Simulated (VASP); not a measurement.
InP: single point with PBEsol

Crystal: InP.

```
CELL_PARAMETERS angstrom
4.14935 0.00000 0.00000
-2.07467 3.59344 0.00000
0.00000 0.00000 6.81042
ATOMIC_POSITIONS crystal
In 0.66667 0.33333 0.50017
In 0.33333 0.66667 0.00017
P 0.66667 0.33333 0.87483
P 0.33333 0.66667 0.37483
```

Measurements of this composition are mostly on another form, of space group No. 216.

| Quantity | Value |
| --- | --- |
| Program | VASP 6.6.1 |
| Task | single point |
| Functional | PBEsol |
| Potentials or basis | VASP PAW PBE potentials, release 64 (In_d, P) |
| Cutoff | 700 eV |
| k mesh | 12 × 12 × 6 |
| Occupations | gaussian, width 0.02 eV |
| Spin | no spin polarisation |

```json
{"Pressure": "0.0 GPa", "Band gap on the k mesh": "0.63 eV, direct"}
```

Forces in eV/Å, atoms in the order of the input:
```
In   0.000  0.000  0.003
In   0.000  0.000  0.003
P    0.000  0.000 -0.003
P    0.000  0.000 -0.003
```

Levels at points of the mesh, in eV from the valence-band top:
| k point | band 14 | band 15 | band 16 | band 17 | band 18 | band 19 | band 20 | band 21 | band 22 | band 23 |
| --- | --- | --- | --- | --- | --- | --- | --- | --- | --- | --- |
| (0.00, 0.00, 0.00) | -1.04 | -1.04 | -0.11 | 0.00 | 0.00 | 0.63 | 1.12 | 3.88 | 3.88 | 4.17 |
| (0.50, 0.00, 0.00) | -4.94 | -3.53 | -2.35 | -1.99 | -1.01 | 1.74 | 2.46 | 3.58 | 4.70 | 5.54 |
| (0.50, 0.50, 0.00) | -4.94 | -3.53 | -2.35 | -1.99 | -1.01 | 1.74 | 2.46 | 3.58 | 4.70 | 5.54 |
| (0.00, 0.00, 0.50) | -3.53 | -0.57 | -0.57 | -0.57 | -0.57 | 1.71 | 1.71 | 4.48 | 4.48 | 4.48 |
| (0.50, 0.00, 0.50) | -5.76 | -1.83 | -1.83 | -1.78 | -1.78 | 1.67 | 1.67 | 3.20 | 3.20 | 6.54 |
| (0.50, 0.50, 0.50) | -5.76 | -1.83 | -1.83 | -1.78 | -1.78 | 1.67 | 1.67 | 3.20 | 3.20 | 6.54 |

Run time: 6.8 min on 1 thread of AMD EPYC 9R14 (Zen 4) (shared host), peak memory 0.65 GiB.

Caveat: the PAW data sets were made with another functional, which shifts forces and pressure a little; spin-orbit coupling is left out, which moves the levels of the heavy elements. As with any semilocal functional, this PBEsol gap is likely too small.
